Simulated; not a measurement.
The calculation used DFT PBE, scalar-relativistic, plane waves, PAW. All cells share a 420 eV cutoff and Γ-centred k meshes spaced at most about 0.3 Å⁻¹ (about 0.25 or finer for metals, 2π included). Spin is collinear.

Temperature and zero-point effects are left out.

**Question.** Which of these relaxed structures of FePt is the lowest in energy?
A. (parallel moments up to 2.9 μB) Space group R-3m (No. 166), trigonal, a = 2.731 Å, c = 13.129 Å. Around Fe lie 6 Pt at 2.70 Å and 6 Fe at 2.73 Å; Pt has 6 Fe at 2.70 Å and 6 Pt at 2.73 Å.
B. (parallel moments up to 3.1 μB) Space group Pm-3m (No. 221), cubic, a = 3.059 Å. Fe is surrounded by 8 Pt at 2.65 Å and 6 Fe at 3.06 Å; Pt is surrounded by 8 Fe at 2.65 Å and 6 Pt at 3.06 Å.
C. (parallel moments up to 3.0 μB) Space group P4/mmm (No. 123), tetragonal, a = 2.729 Å, c = 3.766 Å. Fe has 8 Pt at 2.70 Å and 4 Fe at 2.73 Å; around Pt lie 8 Fe at 2.70 Å and 4 Pt at 2.73 Å.

**Answer.** C. The next of these, A, lies 113 meV/atom higher. Forms: C CuAu (L1_0) type, P4/mmm; A CuPt (L1_1) type, R-3m; B caesium chloride type, Pm-3m. Counting all near atoms (those within 1.25 times the shortest distance at each site; a plus sign parts nearer from farther groups): C has Fe 12, Pt 12; A has Fe 12, Pt 12; B has Fe 8+6, Pt 8+6. Origin: A and B, invented; C, reached from a cell as deposited in COD, among other starts. Shaken at random and relaxed again, C came back.

Spin–orbit coupling, which can matter for Pt, is left out. Another magnetic order may lie lower. Cells without such a test can be saddle points. Some structure types and database cells were kept out of the candidates from the start, so a known form may be missing.
